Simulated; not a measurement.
Write the native input for the program that does the following.

```yaml
Task: single point
Functional: PBEsol
Potentials_or_basis: all-electron LAPW, scalar-relativistic
Cutoff: 115 eV (chosen from the basis error)
Basis_error_allowed: 0.001 eV/atom
k_mesh: 9 × 9 × 9
Occupations: fermi-dirac, width 0.05 eV
Spin: no spin polarisation
```

Crystal: Ac.

```
Ac
1.0
     0.00000    2.65550    2.65550
     2.65550    0.00000    2.65550
     2.65550    2.65550    0.00000
Ac
1
Direct
  0.00000 0.00000 0.00000
```

The cell isn't the ideal one: strain_xy = 0.

The input as run:

input.yaml

```yaml
crystal:
  lattice:
    - [0.0, 2.6555, 2.6555]
    - [2.6555, 0.0, 2.6555]
    - [2.6555, 2.6555, 0.0]
  atoms:
    - { symbol: Ac, position: [0.0, 0.0, 0.0] }
kpoints:
  mp_grid: { grid: [9, 9, 9] }
scf:
  occupations: { method: fermi_dirac, width: 0.05 }
hamiltonian:
  xc: pbesol
  pseudopotentials: { kind: all_electron, lapw: { basis_error: 0.001 } }
output:
  forces: true
  stress: true
  eigenvalues: true
```

Potentials or basis: all-electron LAPW, scalar-relativistic.

Launch:

```bash
$ dft run input.yaml --threads 2 --pin off --max-ram 6144MiB --backend cpu --events-out ev --progress --plain --runs-dir out
```

It gave:

```json
{
 "Pressure": "3.8 GPa",
 "Band gap on the k mesh": "none (metal or under the smearing width)"
}
```

Caveat: spin-orbit coupling is left out, which moves the levels of the heavy elements.

It took 2.4 s on 2 threads of AMD EPYC 7R43 64-Core Processor (Zen 3) (shared host), peak memory 0.26 GiB.
